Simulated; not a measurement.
# Point defect: F interstitial in HfO$_{2}$

These are results of DFT PBEsol, scalar-relativistic, plane waves, PAW, not measurements. Settings: 420 eV cutoff, 2×2×2 k-mesh, Gaussian smearing of 0.01 eV, collinear spin in charge 0 alone.

Host crystal, relaxed:

```yaml
crystal:
  lattice:
    - [4.83012, 0.00000, 0.00000]
    - [0.00000, 4.83012, 0.00000]
    - [0.00000, 0.00000, 3.20972]
  atoms:
    - { symbol: Hf, position: [0.00000, 0.00000, 0.00000] }
    - { symbol: Hf, position: [0.50000, 0.50000, 0.50000] }
    - { symbol: O, position: [0.19497, 0.80503, 0.50000] }
    - { symbol: O, position: [0.30503, 0.30503, 0.00000] }
    - { symbol: O, position: [0.69497, 0.69497, 0.00000] }
    - { symbol: O, position: [0.80503, 0.19497, 0.50000] }
```

Supercell of 24 atoms, rows in host cell vectors: -1 -1 0; -1 1 0; 1 0 -2. Atoms relax at the host's cell from a start displaced at random by 0.06 Å near the defect, so other minima may exist. The cell is small, so energies carry finite-size errors of tenths of an eV. The host's Kohn–Sham gap is 3.89 eV. Atoms are taken from and returned to the elements' standard states. Charged cells are corrected for image charges with the computed static dielectric tensor (mean 28.6) and aligned with the host's potential at far atoms (alignment terms reach 0.41 eV; the program doubts the alignment in some charges, where it is up to 0.41 eV). No band-filling term is added, and the Fermi level counts from the host's valence band top.

Spin-orbit coupling is left out, which matters for the bands and energies of heavy elements.

Defect: F interstitial at (0.050, 0.600, 0.062) of the host cell.

Q: What is the formation energy of the neutral defect?

A: 0.41 eV.

Q: Does the neutral defect carry a moment, and how do its surroundings relax?

A: It changes the cell's moment by 1.00 μB. The nearest neighbours before are 1 O at 1.79 Å, 1 O at 1.86 Å, 1 O at 1.89 Å, 1 Hf at 1.96 Å; after relaxation the atoms near the site are 1 O at 2.02 Å, 1 Hf at 2.21 Å, 1 Hf at 2.28 Å, 1 O at 2.33 Å, 1 O at 2.44 Å, 1 O at 2.45 Å, 1 Hf at 2.51 Å; the largest move is 0.74 Å.

Q: Charges 0, -1 were computed. Which is stable where in the gap?

A: Among the charges computed the stable one is 0 at the valence band top, changing to -1 at 0.17 eV. Other sites of the defect weren't tried. Levels between neighbouring charges: (0/-1) 0.17 eV.

Cost: 6 of the runs behind this (inputs of 2 to 25 atoms) took 1.4 s to 3.5 min of wall time each (median 11 s), on 1 to 4 threads of AMD EPYC 9R45 (Zen 5) or virtual AMD Turin (Zen 5), where recorded. Of these: PBEsol single point (24 atoms), 3.3 s on 4 threads; PBEsol relaxation (2 runs, 25 atoms), 39 s to 3.5 min each on 4 threads. Launch command of the longest: `dft run input.yaml --threads 4 --pin off --max-ram 10240MiB --backend cpu --events-out ev --progress --plain --runs-dir out`. This isn't a like-for-like benchmark. Some machines were shared, so the times are rough. The program was a development build.
